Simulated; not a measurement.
**ScZn: what symmetry allows forces and stress to be**

```xyz
2
Lattice="3.3187 0.2010 -0.2010 0.2010 3.3187 -0.2010 -0.2010 -0.2010 3.3187" Properties=species:S:1:pos:R:3 pbc="T T T"
Sc   -0.0192   -0.0192    0.0192
Zn    1.6786    1.6786    1.4391
```

Computed with DFT PBE, scalar-relativistic, plane waves, PAW.

Cutoff 420 eV; k points 12×12×12 on the computed 2-atom cell (Γ-centred); Gaussian smearing, width 0.10 eV; no spin polarisation.

This distorted cell has space group R3m, with 6 operations.

Q: Without a calculation: in which directions can each atom feel a force?

A: A force must be left unchanged by every operation that keeps its atom in place, so it lies in the space that those operations leave fixed. Atoms that the group maps onto each other feel forces of one size.
```csv
atom,site symmetry,operations at the site,equivalent to atom,allowed force (Cartesian)
Sc1,3m,6,1,"along (0.58, 0.58, -0.58)"
Zn2,3m,6,2,"along (0.58, 0.58, -0.58)"
```

That leaves 2 independent force components of 6, tied by 1 condition that the forces sum to zero, so 1 remains. A relaxation in this cell that keeps the symmetry moves the atoms in these directions alone.

Q: And the stress tensor?

A: It must be invariant under the point group, which leaves 2 independent components: xx = yy, xx = zz, yy = zz, yz = xz. Further linear relations between components hold in this frame.

Q: Do the computed values obey this?

A: Yes. Forces (eV/Å):
```
Sc1  0.090  0.090 -0.090
Zn2 -0.090 -0.090  0.090
```

Stress (GPa, compression positive, xx yy zz yz xz xy): 5.50 5.50 5.50 5.60 5.60 -5.60. The program imposes the same operations on density, forces and stress, so this confirms the analysis and is no independent test of the calculation.

The PBE single point behind this (2 atoms in its input) took 9.8 s (wall time) on one thread (processor not recorded). The program was a development build.
